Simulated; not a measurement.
Computed with an electronic-structure code, not measured. Plane-wave DFT: an element X is put into a periodic supercell of the crystal below and the atoms relax. X is one of the candidates, and is told by the neutral defect's formation energy over the elements (uncorrected), its moments where the run had spin, and its relaxed neighbours, eight at most.

```
cell
1.0
    -2.1396    2.1396    7.9662
     2.1396   -2.1396    7.9662
     2.1396    2.1396   -7.9662
La Sc Si
2 2 2
Direct
  0.3225 0.3225 0.0000
  0.6775 0.6775 0.0000
  0.5000 0.0000 0.5000
  0.0000 0.5000 0.5000
  0.1182 0.1182 0.0000
  0.8818 0.8818 0.0000
```

| quantity | value |
| --- | --- |
| host atoms in supercell | 30 |
| functional | PBEsol |
| wave cutoff | 420 eV |
| k mesh | 3, 3, 3 |
| k shift | 0, 0, 0 mesh steps |
| gaussian smearing | 0.05 eV |
| start displacement | 0.05 angstrom |
| electrons started on | no chosen atoms |
| candidate elements | H, C, S, Mn, Fe, Ba |
| found formation energy | -0.886 eV |
| found largest move from host sites | 0.049 angstrom |

```tsv
supercell vector	supercell times a (host cell vectors)	supercell times b (host cell vectors)	supercell times c (host cell vectors)
A	1	-2	-1
B	2	1	3
C	-2	0	-1
```

```
change element   change kind  change place a (host cell vectors)  change place b (host cell vectors)  change place c (host cell vectors)
             X  interstitial                                1.25                               -0.25                                 1.5
```

| found neighbour element | found neighbour distance (angstrom) |
| --- | --- |
| La | 2.392 |
| La | 2.393 |
| La | 2.393 |
| La | 2.393 |
| Si | 3.034 |
| Si | 3.036 |
| Si | 3.036 |
| Si | 3.037 |

Task: Which element is X?

Result: H.

Caveats: one random start near the defect, so other minima are possible; the supercell is small.

Wall times: PBEsol single point (30 atoms), 9.3 s; PBEsol cell relaxation (6 atoms), 28 s; PBEsol relaxation (31 atoms), 2.8 min. They ran on 8 threads of Arm Neoverse V1. Launch command: `dft run input.yaml --threads 8 --pin off --max-ram 14336MiB --backend cpu --events-out ev --progress --plain --runs-dir out`. Each time covers all that its run computed. The machines were shared, and the program was a development build.
